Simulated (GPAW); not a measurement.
# Te2Pd (Merenskyite) (P-3m1) in GPAW: single point with PBE

Aim: the single point of Te2Pd (Merenskyite) with PBE.

Program: GPAW 26.7.0. These are calculated values, not measurements. Logs are shortened: lines on timing, memory, paths and dates and some standing lists are left out, and cuts for length are marked. The log counts tension as positive stress, the text compression.

### 1 The crystal as given

It takes space group P-3m1 (No. 164, trigonal). The conventional cell has a = 4.037 Å, b = 4.037 Å, c = 5.126 Å, α = 90.00°, β = 90.00°, γ = 120.00°. Te (site symmetry 3m) has 3 Pd at 2.66 Å as nearest neighbours. Pd (site symmetry -3m) has 6 Te at 2.66 Å as nearest neighbours.

### 2 Single point, PBE

Input file run.py:

```python
from ase.io import read
from gpaw import PW
from gpaw.dft import DFT

atoms = read('Te2Pd.cif')

dft = DFT(atoms,
          mode=PW(600),
          xc='PBE',
          kpts={'size': (8, 8, 5), 'gamma': True},
          occupations={'name': 'fermi-dirac', 'width': 0.05},
          nbands=26,
          convergence={'density': 1e-05, 'energy': 1e-05},
          maxiter=150,
          txt='gpaw.txt')
print(f'Energy: {dft.calculate_energy():.6f} eV')
print('Forces (eV/A):')
print(dft.calculate_forces().round(4))
print('Stress (eV/A^3):', dft.calculate_stress().round(6))
dft.write_gpw_file('gs.gpw')
```

Input file Te2Pd.cif:

```cif
data_Te2Pd
_cell_length_a 4.03650000
_cell_length_b 4.03650000
_cell_length_c 5.12620000
_cell_angle_alpha 90.00000000
_cell_angle_beta 90.00000000
_cell_angle_gamma 120.00000000
_space_group_name_H-M_alt 'P1'
_space_group_name_Hall 'P 1'
_space_group_IT_number 1
loop_
_space_group_symop_operation_xyz
'x,y,z'
loop_
_atom_site_label
_atom_site_type_symbol
_atom_site_symmetry_multiplicity
_atom_site_Wyckoff_symbol
_atom_site_fract_x
_atom_site_fract_y
_atom_site_fract_z
_atom_site_occupancy
Te1 Te 1 a 0.6666666667 0.3333333333 0.7500000000 1
Te2 Te 1 a 0.3333333333 0.6666666667 0.2500000000 1
Pd1 Pd 1 a 0.0000000000 0.0000000000 0.0000000000 1
```

Potentials or basis: GPAW PAW data sets (gpaw-data 1.2.1), pw.

On the command line:

```
$ OMP_NUM_THREADS=1 python run.py
```

gpaw.txt:

```text
Diagonalizing LCAO Hamiltonian
Converting LCAO to pw mode

             Te

         Te

       Pd

Atoms  # Å, Bohr magnetons
|   | symbol |         x |        y |        z |    initial magnetic moments |
|---|--------|-----------|----------|----------|-----------------------------|
| 0 |     Te |  2.018250 | 1.165237 | 3.844650 | ( 0.0000,  0.0000,  0.0000) |
| 1 |     Te | -0.000000 | 2.330474 | 1.281550 | ( 0.0000,  0.0000,  0.0000) |
| 2 |     Pd |  0.000000 | 0.000000 | 0.000000 | ( 0.0000,  0.0000,  0.0000) |

Unit cell  # Å
| periodic |         x |        y |        z |  lengths |     angles |
|----------|-----------|----------|----------|----------|------------|
|      yes |  4.036500 | 0.000000 | 0.000000 | 4.036500 |  90.000000 |
|      yes | -2.018250 | 3.495712 | 0.000000 | 4.036500 |  90.000000 |
|      yes |  0.000000 | 0.000000 | 5.126200 | 5.126200 | 120.000000 |

Number of symmetries: 12
Symmetry operations  # r_c * U_cc + t_c -> r_c
|    | kind |            matrix            |
|----|------|------------------------------|
|  0 |  σ   |  1, 1, 0,  0,-1, 0,  0, 0, 1 |
|  1 |  S6  |  1, 1, 0, -1, 0, 0,  0, 0,-1 |
|  2 |  E   |  1, 0, 0,  0, 1, 0,  0, 0, 1 |
|  3 |  C2  |  1, 0, 0, -1,-1, 0,  0, 0,-1 |
|  4 |  C2  |  0, 1, 0,  1, 0, 0,  0, 0,-1 |
|  5 |  C3  |  0, 1, 0, -1,-1, 0,  0, 0, 1 |
|  6 |  S6  |  0,-1, 0,  1, 1, 0,  0, 0,-1 |
|  7 |  σ   |  0,-1, 0, -1, 0, 0,  0, 0, 1 |
|  8 |  σ   | -1, 0, 0,  1, 1, 0,  0, 0, 1 |
|  9 |  i   | -1, 0, 0,  0,-1, 0,  0, 0,-1 |
| 10 |  C3  | -1,-1, 0,  1, 0, 0,  0, 0, 1 |
| 11 |  C2  | -1,-1, 0,  0, 1, 0,  0, 0,-1 |

BZ-sampling:
  Number of BZ points: 320
  Number of IBZ points: 40

  Monkhorst-Pack size: [8, 8, 5]
  Monkhorst-Pack shift: [0.0625, 0.0625, 0.0]

K-points  # in reciprocal-cell coordinates
|     |                                coordinates |     weight |
|-----|--------------------------------------------|------------|
|   0 | (  0.00000000,   0.00000000,   0.00000000) | 0.00312500 |
|   1 | (  0.00000000,   0.00000000,   0.20000000) | 0.00625000 |
|   2 | (  0.00000000,   0.00000000,   0.40000000) | 0.00625000 |
|   3 | (  0.12500000,   0.00000000,  -0.40000000) | 0.01875000 |
|   4 | (  0.12500000,   0.00000000,  -0.20000000) | 0.01875000 |
|   5 | (  0.12500000,   0.00000000,   0.00000000) | 0.01875000 |
|   6 | (  0.12500000,   0.00000000,   0.20000000) | 0.01875000 |
|   7 | (  0.12500000,   0.00000000,   0.40000000) | 0.01875000 |
|   8 | (  0.25000000,  -0.12500000,   0.00000000) | 0.01875000 |
|   9 | (  0.25000000,  -0.12500000,   0.20000000) | 0.03750000 |
| ... |                                            |            |
|  39 | (  0.50000000,   0.50000000,   0.40000000) | 0.01875000 |

Plane wave coefficients: 2434
Cutoff: 600.0 eV

Spin-components: 1 (collinear spins)
Bands:           26
Projectors:      16
Spin-degeneracy: 2
Datatype:        complex128

Parallelization:
  kpt:    1
  domain: 1
  band:   1

Density:
  Valence electrons: 28.0
  Components: 1
  Grid points: [24 24 30]
  Charge: 0.0  # |e|

Potential:
  Grid points: [24 24 30]

species:
  Te:
    name:    Tellurium
    Z:       52.0
    valence: 6
    core:    46
    charge:  0.0  # [|e|]
    compensation charges:
      type: gauss
      rc: 0.36  # [Å]
      lmax: 2
    cutoffs:
      filter: 2.09  # [Å]
      core: 3.17  # [Å]
    projectors
    | kind |    occ | energy [eV] | rcut [Å] |
    |------|--------|-------------|----------|
    |   5s |  2.000 |     -15.089 |    1.180 |
    |   5p |  4.000 |      -5.955 |    1.196 |
    |    s |        |      12.123 |    1.180 |
    |    p |        |      21.256 |    1.196 |
    |    d |        |       0.000 |    1.238 |

    Using partial waves for Te as LCAO basis

  Pd:
    name:    Palladium
    Z:       46.0
    valence: 16
    core:    30
    charge:  0.0  # [|e|]
    compensation charges:
      type: gauss
      rc: 0.38  # [Å]
      lmax: 2
    cutoffs:
      filter: 2.38  # [Å]
      core: 2.28  # [Å]
    projectors
    | kind |    occ | energy [eV] | rcut [Å] |
    |------|--------|-------------|----------|
    |   5s |  0.000 |      -3.315 |    1.228 |
    |   4p |  6.000 |     -51.209 |    1.360 |
    |   5p |  0.000 |      -0.314 |    1.360 |
    |   4d | 10.000 |      -4.047 |    1.228 |
    |    s |        |      23.896 |    1.228 |
    |    d |        |      23.165 |    1.228 |

    Using partial waves for Pd as LCAO basis

Reference energy: -506808.857586  # eV

eigensolver:
  PPCG
  Converge bands: occupied
  niter=2

density mixing:
  MSR1-Mixer
  Pratt-step length: 0.05
  Maximum mixing coefficient: 0.75
  Old densities: 10
  SVD Regularization: 0.005
  Good broyden scale: 1.0
  Trust region scale: 1.0
  Backstep threshold: 4.0
  History deletion threshold: 6.0
  Fourier metric: weight=20.0, sigma=0.015

occupation numbers:
  Fermi-Dirac:
    width: 0.0500  # eV

poisson solver:
  ecut: 4800.0  # eV

xc functional:
  name: PBE with 2 nearest neighbor stencil

convergence criteria:
- Maximum integral of absolute [dens]ity change: 1e-05 electrons / valence electron
- Maximum [total energy] change in last 3 cyles: 1e-05 eV / valence electron
- Maximum integral of absolute [eigenst]ate change: 4e-08 eV^2 / valence electron
maximum number of iterations: 150

SCF iterations
|iter     | |      energy | eigst |  dens |
|---------|-|-------------|-------|-------|
|iter:   1| |  -14.326474 | +0.42 |       |
|iter:   2| |  -12.627948 | -1.39 | -0.86 |
|iter:   3| |  -11.258998 | -1.02 | -1.01 |
|iter:   4| |  -11.216377 | -2.52 | -1.46 |
|iter:   5| |  -11.186027 | -2.75 | -1.64 |
|iter:   6| |  -11.184471 | -4.12 | -2.26 |
|iter:   7| |  -11.184394 | -4.96 | -2.81 |
|iter:   8| |  -11.184397c| -5.91 | -3.46 |
|iter:   9| |  -11.184397c| -7.00 | -4.06 |
|iter:  10| |  -11.184398c| -7.96c| -4.61 |
|iter:  11| |  -11.184398c| -8.19c| -5.32c|
SCF steps: 11
Energy contributions relative to reference atoms: (reference = -506808.857586)

Energy contributions:
  Kinetic:          15.605687
  Coulomb:         -18.457022
  Zero:              0.085013
  External:          0.000000
  Xc:               -8.410568
  Entropy:          -0.015017
  Spinorbit:         0.000000
  ----------------------------
  Free energy:     -11.191906
  Extrapolated:    -11.184398

Forces  # eV/Ang
|        x |        y |        z |
|----------|----------|----------|
| -0.00000 |  0.00000 | -0.90517 |  # Te   0
|  0.00000 | -0.00000 |  0.90517 |  # Te   1
|  0.00000 |  0.00000 |  0.00000 |  # Pd   2

Stress tensor  # eV/Ang^3
|         x |         y |         z |
|-----------|-----------|-----------|
| -0.041900 |  0.000000 |  0.000000 |
|  0.000000 | -0.041900 | -0.000000 |
|  0.000000 | -0.000000 | -0.033556 |

Writing to gs.gpw (mode='')

  __  _  _
 | _ |_)|_||  |
 |__||  | ||/\| - 26.7.0

Input parameters:
  mode=PW(ecut=600.0),
  convergence={'density': 1e-05, 'energy': 1e-05},
  kpts=MonkhorstPack(size=(8, 8, 5), gamma=True),
  maxiter=150,
  nbands=26,
  occupations=Occupations(name='fermi-dirac', width=0.05),
  xc=XC(name='PBE')
# Writing to gs.gpw (mode='')
```

Run time: 56 s. Hardware: 1 thread of Arm Neoverse V1, shared host; peak memory 0.21 GiB.

What came out:

```
Free energy            : -11.1919 eV
Pressure               : 6.3 GPa
Largest force          : 0.905 eV/Å
Band gap on the k mesh : none (metal or under the smearing width)
```

Forces in eV/Å, atoms in the order of the input:
```
Te   0.000  0.000 -0.905
Te   0.000  0.000  0.905
Pd   0.000  0.000  0.000
```

Stress tensor (GPa, compression positive):
```
6.71 0.00 0.00
0.00 6.71 0.00
0.00 0.00 5.38
```

Caveat: the cell's inner coordinates are idealised or old, which leaves forces on the atoms.
